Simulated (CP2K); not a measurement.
Runs of CP2K 2026.2 on MgO2. It takes space group Pa-3 (No. 205, cubic). Conventional cell: a = 4.829 Å, b = 4.829 Å, c = 4.829 Å, α = 90.00°, β = 90.00°, γ = 90.00°. Mg (site symmetry -3) has 6 O at 2.07 Å as nearest neighbours. Around O (site symmetry 3) lie 1 O at 1.50 Å. The cell is a database's computed one.

```csv
level,potentials or basis,smearing,EPS_DEFAULT,NGRIDS,points a segment of the path (NPOINTS),bands added on the path,pressure (GPa),largest force (eV/Å)
PBE,"POTENTIAL_UZH Mg GTH-PBE-q10, O GTH-PBE-q6; TZVP-MOLOPT-PBE-GTH basis",fermi-dirac 0.1 eV,1.0E-9,5,6,2,8.7,0.15
r2SCAN,"POTENTIAL_UZH Mg GTH-SCAN-q10, O GTH-SCAN-q6; TZVP-MOLOPT-SCAN-GTH basis",fermi-dirac 0.0259 eV,1.0E-9,5,6,4,(b),-
LDA,"GTH_POTENTIALS Mg GTH-PADE-q10, O GTH-PADE-q6; TZVP-MOLOPT-PBE-GTH basis",fermi-dirac 0.05 eV,1.0E-9,5,10,2,-2.2,0.32
PBEsol,"POTENTIAL_UZH Mg GTH-PBE-q10, O GTH-PBE-q6; TZVP-MOLOPT-PBE-GTH basis",fermi-dirac 0.05 eV,1.0E-9,4,8,2,4.3,(a)
```

Alike in all rows: task band structure; no spin polarisation; cell as given; k mesh 6 × 6 × 6.

Fill in the values left out.

(a) 0.09; (b) 2.5.

Caveats: the basis of atomic orbitals isn't converged, which shifts pressures, moduli and gaps; the potentials were made for another functional, which shifts forces and pressure (some runs).

Wall times with 12 atoms in the input: LDA band structure, 9.5 s; PBE band structure, 12 s; PBEsol band structure, 19 s; r2SCAN band structure, 35 s. They ran on 8 MPI ranks of Intel Xeon 6975P-C (Granite Rapids). Launch command: `OMP_NUM_THREADS=1 mpirun -n 8 cp2k.psmp -i mgo2_bands.inp -o mgo2_bands.out`. Each time covers all that its run computed. The hosts were shared, so the times are rough.
